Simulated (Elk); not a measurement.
## Si in Elk: the effect of functional

Si:

```
CELL_PARAMETERS angstrom
0.00000 2.72185 2.72185
2.72185 0.00000 2.72185
2.72185 2.72185 0.00000
ATOMIC_POSITIONS crystal
Si 0.50000 0.50000 0.50000
Si 0.75000 0.75000 0.75000
```

Alike in all runs:

- Program: Elk 11.2.3 (patched build)
- Task: band structure
- Potentials or basis: APW+lo
- rgkmax: 8
- k mesh: 8 × 8 × 8
- Occupations: fermi-dirac, width 0.05 eV
- Spin: no spin polarisation

```tsv
functional	gap on the mesh (eV)
PBEsol	0.52
LDA	0.53
TB-mBJ	?
```

Q: What does the run with functional TB-mBJ give?

A: gap on the mesh 1.29 eV.

Caveats: some core charge leaks from the spheres; this is a model potential without an energy functional, so only levels have meaning (some runs).

A k mesh can miss the band edges.

Time and hardware: 3 timed runs behind this (inputs of 2 atoms) took 6 to 18 s of wall time each, on 4 threads of Arm Neoverse V1. The hosts were shared with other jobs.
